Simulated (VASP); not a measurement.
# Si (P-1) in VASP: notebook, part 2 of 2

VASP 6.6.1. The steps go on from the part before.

## 4. Electron localisation function, LDA (all atoms moved at random, sigma 0.4 Å a component)

File INCAR:

```
PREC = Accurate
ENCUT = 520
EDIFF = 1E-6
ISMEAR = 0
SIGMA = 0.02
LREAL = F
LASPH = T
NELM = 80
ALGO = Fast
ISIF = 2
LWAVE = F
LCHARG = T
GGA = CA
LELF = T
```

File KPOINTS:

```
Automatic mesh
0
Gamma
  11 10 6
```

File POSCAR:

```
Si
1.0
    0.0000000000      0.0000000000      2.4663543900
    2.6205428100      0.0000000000      0.0000000000
    0.0000000000      4.5389133000      0.0000000000
Si
2
Direct
    0.8650043700      0.0204068500      0.9092805900
    0.1349956300      0.4795931500      0.5907194100
```

Potentials or basis: VASP PAW LDA potentials, release 64 (Si).

On the command line:

```
$ cat potpaw_LDA.64/Si/POTCAR > POTCAR
$ mpirun -np 1 vasp_std > vasp.out
```

OUTCAR:

```text
PREC = Accurate
   ENCUT = 520
   EDIFF = 1E-6
   ISMEAR = 0
   LREAL = F
   LASPH = T
   NELM = 80
   ISIF = 2
   GGA = CA

 ion  position               nearest neighbor table
   1  0.865  0.020  0.909-   2 2.00   2 2.13   2 2.60   2 2.71
   2  0.135  0.480  0.591-   1 2.00   1 2.13   1 2.60   1 2.71

  LATTYP: Found a simple orthorhombic cell.
 ALAT       =     2.4663543900
 B/A-ratio  =     1.0625167335
 C/A-ratio  =     1.8403329702

  Lattice vectors:

 A1 = (   0.0000000000,   0.0000000000,   2.4663543900)
 A2 = (   2.6205428100,   0.0000000000,   0.0000000000)
 A3 = (   0.0000000000,   4.5389133000,   0.0000000000)

Analysis of symmetry for initial positions (statically):
=====================================================================
 Subroutine PRICEL returns:
 Original cell was already a primitive cell.

 Routine SETGRP: Setting up the symmetry group for a
 simple orthorhombic supercell.

 Subroutine GETGRP returns: Found  2 space group operations
 (whereof  1 operations were pure point group operations)
 out of a pool of  8 trial point group operations.

The static configuration has the point symmetry C_1 .
 The point group associated with its full space group is S_2 .

Analysis of symmetry for dynamics (positions and initial velocities):
=====================================================================
 Subroutine PRICEL returns:
 Original cell was already a primitive cell.

 Routine SETGRP: Setting up the symmetry group for a
 simple orthorhombic supercell.

 Subroutine GETGRP returns: Found  2 space group operations
 (whereof  1 operations were pure point group operations)
 out of a pool of  8 trial point group operations.

The dynamic configuration has the point symmetry C_1 .
 The point group associated with its full space group is S_2 .

 Subroutine INISYM returns: Found  2 space group operations
 (whereof  1 operations are pure point group operations),
 and found     1 'primitive' translations

----------------------------------------------------------------------------------------

                                     Primitive cell

  volume of cell :      29.3358

  direct lattice vectors                    reciprocal lattice vectors
     0.000000000  0.000000000  2.466354390     0.000000000  0.000000000  0.405456736
     2.620542810  0.000000000  0.000000000     0.381600330  0.000000000  0.000000000
     0.000000000  4.538913300  0.000000000     0.000000000  0.220317053  0.000000000

  length of vectors
     2.466354390  2.620542810  4.538913300     0.405456736  0.381600330  0.220317053

  position of ions in fractional coordinates (direct lattice)
     0.865004370  0.020406850  0.909280590
     0.134995630  0.479593150  0.590719410

  ion indices of the primitive-cell ions
   primitive index   ion index
                 1           1
                 2           2

----------------------------------------------------------------------------------------

 KPOINTS: Automatic mesh

Automatic generation of k-mesh.
 Grid dimensions read from file:
 generate k-points for:   11   10    6

[... 21 lines left out ...]
  0.090909  0.000000  0.000000      2.000000
  0.181818  0.000000  0.000000      2.000000
  0.272727  0.000000  0.000000      2.000000
  0.363636  0.000000  0.000000      2.000000
  0.454545  0.000000  0.000000      2.000000
[... 16 lines left out ...]
  0.272727  0.200000  0.000000      2.000000
  0.272727 -0.200000  0.000000      2.000000
 [... further k-points ...]
   k-points           NKPTS =    332   k-points in BZ     NKDIM =    332   number of bands    NBANDS=      8
   number of dos      NEDOS =    301   number of ions     NIONS =      2
   total plane-waves  NPLWV =  12960
   dimension x,y,z NGX =    18 NGY =   20 NGZ =   36
   dimension x,y,z NGXF=    36 NGYF=   40 NGZF=   72
   ions per type =               2
   NGX,Y,Z   is equivalent  to a cutoff of  12.13, 12.69, 13.19 a.u.
   NGXF,Y,Z  is equivalent  to a cutoff of  24.27, 25.38, 26.37 a.u.
 SYSTEM =  unknown system
   PREC   = accura    normal or accurate (medium, high low for compatibility)
   ISTART =      0    job   : 0-new  1-cont  2-samecut
   ICHARG =      2    charge: 1-file 2-atom 10-const
   ISPIN  =      1    spin polarized calculation?
   LNONCOLLINEAR =      F non collinear calculations
   LSORBIT =      F    spin-orbit coupling
   LASPH  =      T    aspherical Exc in radial PAW
   ENCUT  =  520.0 eV  38.22 Ry    6.18 a.u.   4.59  4.87  8.44*2*pi/ulx,y,z
   NELM   =     80;   NELMIN=  2; NELMDL= -5     # of ELM steps
   EDIFF  = 0.1E-05   stopping-criterion for ELM
   LREAL  =      F    real-space projection
   EDIFFG = 0.1E-04   stopping-criterion for IOM
   NSW    =      0    number of steps for IOM
   IBRION =     -1    ionic relax: 0-MD 1-quasi-New 2-CG
   NFREE  =      0    steps in history (QN), initial steepest desc. (CG)
   ISIF   =      2    stress and relaxation
   ISYM   =      2    0-nonsym 1-usesym 2-fastsym
   POTIM  = 0.5000    time-step for ionic-motion
   TEBEG  =    0.0;   TEEND  =   0.0 temperature during run
   PSTRESS=    0.0 pullay stress
   NELECT =       8.0000    total number of electrons
   NUPDOWN=      -1.0000    fix difference up-down
   EMIN   =  10.00;   EMAX   =-10.00  energy-range for DOS
   EFERMI =   0.00;   METHOD = LEGACY
   ISMEAR =     0;   SIGMA  =   0.02  broadening in eV -4-tet -1-fermi 0-gaus
   EFERMI_NEDOS =   21; number of points for ismear=-14 and -15
   IALGO  =     68    algorithm
   IMIX   =      4    mixing-type and parameters
     AMIX     =   0.40;   BMIX     =  1.00
     AMIX_MAG =   1.60;   BMIX_MAG =  1.00
  volume/ion in A,a.u.               =      14.67        98.98
  Fermi-wavevector in a.u.,A,eV,Ry     =   1.061627  2.006184 15.334472  1.127052
  Thomas-Fermi vector in A             =   2.197050
   LORBIT       =      0    0 simple, 1 ext, 2 COOP (PROOUT), +10 PAW based schemes
   GGA     = CA    functional components
   LHFCALC =     F    Hartree Fock is set to
   AEXX    =    0.0000 exact exchange contribution
   IVDW    =     0    specifies the selected vdW correction
   LEPSILON=     F    determine dielectric tensor
   LRPA    =     F    only Hartree local field effects (RPA)
 non-spin polarized calculation
 RMM-DIIS sequential band-by-band and
 Gauss-broadening in eV      SIGMA  =   0.02
  energy-cutoff  :      520.00
  volume of cell :       29.34
 maximum number of plane-waves:       805
   NGX =  9   NGY =  9   NGZ = 17

 number of electron       7.9999999 magnetization

 Free energy of the ion-electron system (eV)
  ---------------------------------------------------
  ext. energy  EPLUGINS =         0.00000000
  ---------------------------------------------------
  free energy    TOTEN  =        -9.24121101 eV

  energy without entropy =       -9.24095740  energy(sigma->0) =       -9.24108421

 E-fermi :   9.4854     XC(G=0): -10.8939

 val. band max:        9.4766289770   @ k =   0.3636   0.1000   0.3333
 cond. band min:       9.4873593940   @ k =   0.1818  -0.2000   0.5000
 fundamental gap:      0.0107304170
 Fermi energy:         9.4853631818

 k-point     1 :       0.0000    0.0000    0.0000
  band No.  band energies     occupation
      1      -6.3007      2.00000
      2       2.0628      2.00000
      3       4.3810      2.00000
      4      12.0819      0.00000
      5      13.6804      0.00000
      6      15.2741      0.00000
      7      16.8441      0.00000
      8      20.2537      0.00000
[... 243 lines left out ...]
 k-point    24 :       0.2727   -0.2000    0.0000
  band No.  band energies     occupation
      1      -3.7775      2.00000
      2       4.5232      2.00000
      3       6.0725      2.00000
      4       6.9831      2.00000
      5       8.2390      2.00000
      6      14.4664      0.00000
      7      17.1743      0.00000
      8      17.5766      0.00000

 [... further k-points ...]

------------------------ aborting loop because EDIFF is reached ----------------------------------------

  FORCE on cell =-STRESS in cart. coord.  units (eV):
  Direction    XX          YY          ZZ          XY          YZ          ZX
  --------------------------------------------------------------------------------------
  -------------------------------------------------------------------------------------
  Total        7.4032330      9.0201808      4.2224416     -2.1393876     -3.2253437      0.7893049
  in kB      404.3275853    492.6371963    230.6086598   -116.8426606   -176.1521534     43.1078881
  external PRESSURE =     375.8578138 kB  Pullay stress =       0.0000000 kB

 VOLUME and BASIS-vectors are now :
 -----------------------------------------------------------------------------
  energy-cutoff  :      520.00
  volume of cell :       29.34
      direct lattice vectors                 reciprocal lattice vectors
     0.000000000  0.000000000  2.466354390     0.000000000  0.000000000  0.405456736
     2.620542810  0.000000000  0.000000000     0.381600330  0.000000000  0.000000000
     0.000000000  4.538913300  0.000000000     0.000000000  0.220317053  0.000000000

 POSITION                                       TOTAL-FORCE (eV/Angst)
 -----------------------------------------------------------------------------------
      0.05348      4.12715      2.13341        -1.467371      7.304430     -2.019769
      1.25679      2.68122      0.33295         1.467371     -7.304430      2.019769
 -----------------------------------------------------------------------------------
    total drift:                               -0.000000      0.000000      0.000000

  FREE ENERGIE OF THE ION-ELECTRON SYSTEM (eV)
  ---------------------------------------------------
  free  energy   TOTEN  =        -9.2412110115 eV

  energy  without entropy=       -9.2409573998  energy(sigma->0) =       -9.24108421
```

Run time: 25 s. Hardware: 1 thread of Intel Xeon 6975P-C (Granite Rapids), shared host; peak memory 0.17 GiB.

Results:

```yaml
Free_energy: -9.2412 eV
Pressure: 37.6 GPa
Largest_force: 7.719 eV/Å
Band_gap_on_the_k_mesh: none (metal or under the smearing width)
```

Forces in eV/Å, atoms in the order of the input:
```
Si  -1.467  7.304 -2.020
Si   1.467 -7.304  2.020
```

Caveat: the pressure on the cell as given is tens of GPa; forces of over 1 eV/Å show positions far from the minimum, so gaps and moduli don't describe the material at rest.

## 5. The runs side by side

```tsv
task	further INCAR settings	gap on the mesh (eV)	pressure (GPa)	largest force (eV/Å)
single point	ALGO = Fast; EDIFF = 1e-06	none	37.6	7.72
atomic charges	ALGO = Normal; EDIFF = 1e-07	none	37.6	7.72
electron localisation function	ALGO = Fast; EDIFF = 1e-06	none	37.6	7.72
```

Alike in all rows: level LDA; potentials or basis VASP PAW LDA potentials, release 64 (Si); no spin polarisation; cell all atoms moved at random, sigma 0.4 Å a component; k mesh 11 × 10 × 6; cutoff (eV) 520; smearing gaussian 0.02 eV.

Caveats: the pressure on the cell as given is tens of GPa; forces of over 1 eV/Å show positions far from the minimum, so gaps and moduli don't describe the material at rest.

Absolute energies hang on the potentials; compare differences alone.
